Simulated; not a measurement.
A calculation with the unnamed code. Plane-wave DFT: natural occupations of the f shells on orthogonalised atomic orbitals at the end of the run, rising, by spin; atoms or cell relaxed as the task says.

```
cell
1.0
    -5.2400    4.8395    5.7312
     5.2400    4.8395   -5.7312
    -6.1198   -4.8395   -5.8293
Ag Yb Eu Sn
8 1 7 8
Direct
  0.5571 0.6052 0.6623
  0.0580 0.1082 0.6621
  0.8166 0.3594 0.1673
  0.3095 0.8574 0.1621
  0.4400 0.3952 0.3360
  0.9429 0.8948 0.3377
  0.6987 0.1535 0.8401
  0.1928 0.6456 0.8339
  0.1406 0.4002 0.0420
  0.6415 0.8988 0.0403
  0.3915 0.1488 0.5403
  0.8915 0.6488 0.5403
  0.8585 0.6012 0.9597
  0.3585 0.1012 0.9597
  0.1085 0.3512 0.4597
  0.6085 0.8512 0.4597
  0.1443 0.6976 0.3336
  0.6401 0.1943 0.3344
  0.3858 0.4451 0.8318
  0.8924 0.9490 0.8354
  0.8669 0.3114 0.6681
  0.3599 0.8057 0.6656
  0.1055 0.0523 0.1638
  0.6056 0.5582 0.1677
```

Starting moments (μB): Yb 1, Eu number 1 7.45, Eu number 2 7.45, Eu number 3 7.45, Eu number 4 7.45, Eu number 5 7.45, Eu number 6 7.45, Eu number 7 7.45; others 0.

cell charge: 0 e
spin: collinear
scf start: searched state
lower state search: off
functional: PBE
wave cutoff: 420 eV
k mesh: 3, 3, 3
k shift: 0, 0, 0 mesh steps
gaussian smearing: 0.05 eV
task: relax atoms

Results:

```tsv
shell atom	shell element	shell spin	shell occupation 1 (e)	shell occupation 2 (e)	shell occupation 3 (e)	shell occupation 4 (e)	shell occupation 5 (e)	shell occupation 6 (e)	shell occupation 7 (e)
9	Yb	up	0.98	0.98	0.98	0.99	0.99	0.99	1
9	Yb	down	0.97	0.97	0.98	0.99	0.99	0.99	1
```

Caveats: 4f shell without a U, which puts 4f levels too near the Fermi level; occupations loosely converged; open f or d shells may hold a state above the lowest; the supercell is small; state may not be the lowest.

Wall time of the runs: PBE single point (24 atoms), 1.7 min; PBE cell relaxation (6 atoms), 2.4 min; PBE relaxation (24 atoms), 16 min. They ran on 8 threads of Arm Neoverse V2. Launch command: `dft run input.yaml --threads 8 --pin off --max-ram 14336MiB --backend cpu --events-out ev --progress --plain --runs-dir out`. This isn't a like-for-like benchmark. The hosts were shared with other jobs. The program was a development build.
